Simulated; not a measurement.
## Bond compression in ScAl

```
CELL_PARAMETERS angstrom
3.37035 0.00000 0.00000
0.00000 3.37035 0.00000
0.00000 0.00000 3.37035
ATOMIC_POSITIONS crystal
Sc 0.50000 0.50000 0.50000
Al 0.00000 0.00000 0.00000
```

The cell is Materials Project entry mp-331, used as a structure alone.

Its shortest bond, of 2.919 Å between atom 1 (Sc) and the nearest image of atom 2 (Al), is scaled by moving both atoms along it, with the cell held. The force apart is half the difference of the two atoms' forces along the bond; it holds the pull and push of their other neighbours too.

All numbers are PBE results (scalar-relativistic) from the program, with a Γ-centred 9×9×9 k mesh, Fermi–Dirac smearing of 0.05 eV, no spin polarisation. Methods: LAPW: all electrons, basis error target 1 meV/atom; PAW: frozen-core files, cutoff 420 eV; PAW (partial waves polarizable): frozen-core files, cutoff 420 eV.

Energies are extrapolated to zero smearing and count from the unscaled cell; pressure is positive in compression; gaps take the mesh and a band path. No temperature or zero-point motion is included.

```tsv
bond (Å)	force apart (eV/Å)	P LAPW (GPa)	ΔE LAPW (eV/atom)	P PAW − LAPW (GPa)	ΔE PAW − LAPW (meV/atom)	force PAW − LAPW (eV/Å)
2.919	0.00	?	0.000	0.01	0.0	0.000
2.569	2.00	3.90	0.163	0.01	0.0	0.002
2.218	5.70	14.52	0.800	0.05	0.8	0.013
2.043	8.85	22.5	?	0.14	3.0	0.043
1.868	13.42	32.4	2.388	0.12	7.7	0.045
```

Task: Give the missing entry: row "2.919", column "P LAPW (GPa)".

Result: 0.57.

Task: Give the missing entry: row "2.043", column "ΔE LAPW (eV/atom)".

Result: 1.426.

Task: At the last bond length, how far does PAW (partial waves polarizable) lie from LAPW in pressure and in the largest force component?

Result: PAW (partial waves polarizable): +0.12 GPa, 0.025 eV/Å, on a LAPW pressure of 32.4 GPa.

Task: How do the Löwdin populations by LAPW change from the unscaled cell to the last row, on the two atoms of the bond?

Result: Sc1 3s 1.94 → 1.88, Sc1 3p 5.98 → 5.95, Sc1 3d 2.04 → 2.35, Al2 3s 1.09 → 1.14, Al2 3p 2.45 → 2.24 electrons an atom. These are projections on the shells that the free atoms fill; 0.06 e a cell lies outside them at the start and 0.05 e at the end.

Timing: 11 timed runs behind this (inputs of 2 atoms) took 2.5 to 44 s of wall time each (median 5.6 s), on one thread of Arm Neoverse V1. Launch command: `dft run input.yaml --threads 1 --pin off --max-ram 2048MiB --backend cpu --events-out ev --progress --plain --runs-dir out`. The hosts were shared, and the program was a development build.
